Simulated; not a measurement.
# Strain and field gradients in Bi4Se3

Cell: a COD entry, ions relaxed with PBE at fixed cell.

```xyz
7
Lattice="2.1350 1.2326 13.3333 -2.1350 1.2326 13.3333 0.0000 -2.4653 13.3333" Properties=species:S:1:pos:R:3 pbc="T T T"
Bi    0.0000    0.0000    5.7844
Bi    0.0000    0.0000   34.2156
Bi    0.0000    0.0000   11.4903
Bi    0.0000    0.0000   28.5097
Se    0.0000    0.0000   16.7085
Se    0.0000    0.0000   23.2915
Se    0.0000    0.0000    0.0000
```

Sites (sets of like atoms) are named by element and the number of their first atom in this list.

The numbers come from a DFT calculation (PBE, plane waves and PAW, scalar-relativistic, 420 eV cutoff, Γ-centred 13×13×13 k-points, Fermi–Dirac smearing 0.05 eV).

The cell is stretched along z (the third Cartesian axis of the run's cell), x and y held, and the ions relax again each time.

| strain along z (%) | Bi1: V along z (10²¹ V/m²) | Bi3: V along z (10²¹ V/m²) | Se5: V along z (10²¹ V/m²) | Se7: V along z (10²¹ V/m²) |
| --- | --- | --- | --- | --- |
| -3 | 7.87 | -5.27 | -2.35 | 1.86 |
| -2 | 7.83 | -5.02 | -2.06 | 2.27 |
| -1 | 7.70 | -4.86 | -1.99 | 2.65 |
| 0 | 7.43 | -4.75 | -1.95 | 2.97 |
| +1 | ? | ? | ? | ? |

Q: Estimate the row at +1 % from the others.

A: Bi1: 7.04; Bi3: -4.66; Se5: -1.92; Se7: 3.27. Worked for Bi1: a straight line through the other 4 rows has a slope of -0.143 × 10²¹ V/m² per per cent of strain and gives 7.35 at +1 %, against 7.04 from the run; over all rows the step per per cent runs from -0.038 at the compressed end to -0.39 at the stretched end, so the response isn't a straight line. Worked for Bi3: a straight line through the other 4 rows has a slope of 0.170 × 10²¹ V/m² per per cent of strain and gives -4.55 at +1 %, against -4.66 from the run; over all rows the step per per cent runs from 0.24 at the compressed end to 0.091 at the stretched end, so the response isn't a straight line.

The run finds no gap above 0.1 eV (a metal, or nearly one), so the gradients can move by 10 % or more with the k-mesh. Spin–orbit coupling is left out, which by the program's warning shifts gradients at and beside heavy atoms such as Bi by some per cent, and by up to a factor of two.

Timing: 5 timed runs behind this (inputs of 7 atoms) took 3.3 to 5.5 min of wall time each (median 3.6 min), on one thread of Intel Xeon 6975P-C (Granite Rapids). Launch command: `dft run input.yaml --threads 1 --pin off --max-ram 3072MiB --backend cpu --events-out ev --progress --plain --runs-dir out`. The hosts were shared, so the times are rough. The program was a development build.
